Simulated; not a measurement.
Write the native input for the program that does the following.

```
Task                : relaxation of cell and atoms
Functional          : r2SCAN
Dispersion          : D3(BJ)-ATM
Potentials or basis : built-in PAW
Cutoff              : 500 eV (not typed: the program's choice for these potentials)
k mesh              : 9 × 9 × 9
Occupations         : fermi-dirac, width 0.05 eV
Spin                : collinear spin, ferromagnetic start
Starting moments    : [0.0, 0.0, 0.0, 1.0, 1.0] μB
```

LaNi2Ge2:

```
La Ge Ni
1.0
    -2.09217    2.09217    4.94078
     2.09217   -2.09217    4.94078
     2.09217    2.09217   -4.94078
La Ge Ni
1 2 2
Direct
  0.00000 0.00000 0.00000
  0.36339 0.36339 0.00000
  0.63661 0.63661 0.00000
  0.75000 0.25000 0.50000
  0.25000 0.75000 0.50000
```

The cell is a database's computed one.

One way to write it, as run:

input.yaml

```yaml
crystal:
  lattice:
    - [-2.0921672571, 2.0921672571, 4.9407751216]
    - [2.0921672571, -2.0921672571, 4.9407751216]
    - [2.0921672571, 2.0921672571, -4.9407751216]
  atoms:
    - { symbol: La, position: [0.0, 0.0, 0.0] }
    - { symbol: Ge, position: [0.36339412, 0.36339412, 0.0] }
    - { symbol: Ge, position: [0.63660588, 0.63660588, 0.0] }
    - { symbol: Ni, position: [0.75, 0.25, 0.5], spin: 1.0 }
    - { symbol: Ni, position: [0.25, 0.75, 0.5], spin: 1.0 }
hamiltonian:
  xc: r2scan
  pseudopotentials: { kind: paw }
  dispersion: d3bjatm
magnetization:
  spin_polarized: true
kpoints:
  mp_grid: { grid: [9, 9, 9] }
scf:
  occupations: { method: fermi_dirac, width: 0.05 }
output:
  forces: true
  stress: true
  eigenvalues: true
relax:
  f_tol: 0.01
  max_steps: 40
  cell: { stress_tol: 0.05 }
```

Potentials or basis: built-in PAW.

Command:

```console
$ dft run input.yaml --threads 2 --pin off --max-ram 5632MiB --backend cpu --events-out ev --progress --plain --runs-dir out
```

It gave:

| Item | Value |
| --- | --- |
| Relaxed volume | 17.14 Å³/atom |
| Relaxed cell | a = 5.742 Å, b = 5.742 Å, c = 5.742 Å, α = 137.41°, β = 137.41°, γ = 61.81° |
| Space group after relaxing (to 0.05 Å) | I4/mmm (No. 139) |
| Energy gained by relaxing | 0.6 meV/atom |
| Ionic steps | 4 |
| Pressure after relaxing | 0.0 GPa |
| Band gap on the k mesh | none (metal or under the smearing width) |
| Net moment | 0.00 μB per cell |
| Absolute moment | 0.00 μB per cell |

Caveat: the magnetic or orbital state may not be the lowest; the plane-wave basis is chosen anew once the cell has moved, so the energies of steps on either side of that aren't comparable; pairwise dispersion overbinds metals, which lowers pressure and volume; the PAW data sets come from PBE, with cores solved anew for the run's functional, which leaves a small shift of forces and pressure; the starting moments weren't kept.

Wall time 78 s on 2 threads of AMD EPYC 9R45 96-Core Processor (Zen 5), on a shared host, peak memory 1.3 GiB.
